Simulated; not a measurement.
Predict the output of the script below (unnamed code's Python interface).

`sns.py`
```python
"""Stiffness tensor and moduli of SnS."""

from dataclasses import replace
import warnings

import dft as az
import numpy as np

OCCUPATIONS = "Fixed"
XC = "lda"
CUTOFF = 380
MESH = (6, 6, 6)

warnings.simplefilter("ignore", az.DeckWarning)

crystal = (
    az.Lattice.from_parameters(6.103202, 6.103202, 4.177, alpha=90.0, beta=90.0, gamma=140.26799)
    .atom("Sn", (0.88, 0.12, 0.25))
    .atom("Sn", (0.12, 0.88, 0.75))
    .atom("S", (0.651, 0.349, 0.25))
    .atom("S", (0.349, 0.651, 0.75))
)

model = (
    crystal.calculation()
    .occupations(OCCUPATIONS)
    .functional(XC)
    .basis(CUTOFF, xc_grid=1)
    .scf(lower_state_search="light", self_checks="low")
    .kpoints(*MESH)
)
# relax, then strain
rest = model.relax(cell=True).run().lattice
relaxed = az.Crystal(lattice=az.Lattice.of(rest.cell_ang))
for site in rest.sites:
    relaxed = relaxed.atom(site.symbol, site.position_frac)
model = replace(model, crystal=relaxed)
print("relaxed volume {:.3f} A^3".format(abs(np.linalg.det(rest.cell_ang))))
res = model.elastic("relaxed_ion").run()
elastic = res.elastic

print("C_ij (GPa), Voigt order xx yy zz yz xz xy")
for row in elastic.c_gpa:
    print(" ".join(f"{value:8.1f}" for value in row))
print("smallest eigenvalue of C:", round(elastic.stability.min_eigenvalue_gpa, 1), "GPa; tensor positive definite:", elastic.stability.min_eigenvalue_gpa > 0)
# averaged moduli need a positive definite tensor
if elastic.stability.min_eigenvalue_gpa > 0:
    m = elastic.moduli
    anisotropy = 5 * m.g_voigt_gpa / m.g_reuss_gpa + m.k_voigt_gpa / m.k_reuss_gpa - 6
    print(f"Voigt K {m.k_voigt_gpa:.1f} G {m.g_voigt_gpa:.1f}; Reuss K {m.k_reuss_gpa:.1f} G {m.g_reuss_gpa:.1f}; universal anisotropy index {anisotropy:.3f}")
```

Running `python sns.py` prints:
```text
RunWarning: iter 1: σ=0 fill of 20 bands saw a band overlap (occupied 9.6622 eV > unoccupied 9.6203 eV) — on an unconverged iterate often a transient of an unconverged empty band; one that stands at the close is told there (band_overlap_at_count); if the run fails to converge, the spectrum is likely genuinely metallic at σ=0 — use a smearing of finite width or the tetrahedron method (which not every kind of run takes: see the entry of scf.occupations.method in the input reference), with at [...]
relaxed volume 89.581 A^3
C_ij (GPa), Voigt order xx yy zz yz xz xy
    56.4     38.1     22.4     -0.0      0.0    -18.1
    38.0     82.6     50.3      0.0      0.0     29.0
    22.4     50.3    104.2     -0.0     -0.0     11.6
    -0.0      0.0     -0.0     66.9     15.8      0.0
    -0.0      0.0     -0.0     15.8     28.7     -0.0
   -18.1     29.0     11.6      0.0      0.0      7.0
smallest eigenvalue of C: -16.2 GPa; tensor positive definite: False
```
(Warnings from the package without file and line, shortened.)

What to keep in mind:
- The settings weren't tested for convergence.
- The cutoff lies under the one recommended for these potentials.
- Under the recommended cutoff a pressure can be off by several GPa, even in sign.
- With fixed filling the reported Fermi level is the top filled level among the k-points of the SCF.
- Of the deposited cell: it was measured well above room temperature.
- This is a high-temperature or high-pressure form, not the ambient phase.
- The structure is a deposited one; some such entries were measured under pressure or heat, so a shift against it needn't be the functional's error alone.
- The constants belong to the cell that was strained; where it wasn't relaxed first it may be under stress.
- The script silences the warnings on its input, which a real study should read.
- It ran for 14 min on 1 thread of Intel(R) Xeon(R) Processor @ 2.30GHz, on a shared host, peak memory 0.7 GiB.

(A comment or docstring line of the script was reworded after the run, the code is as it ran.)
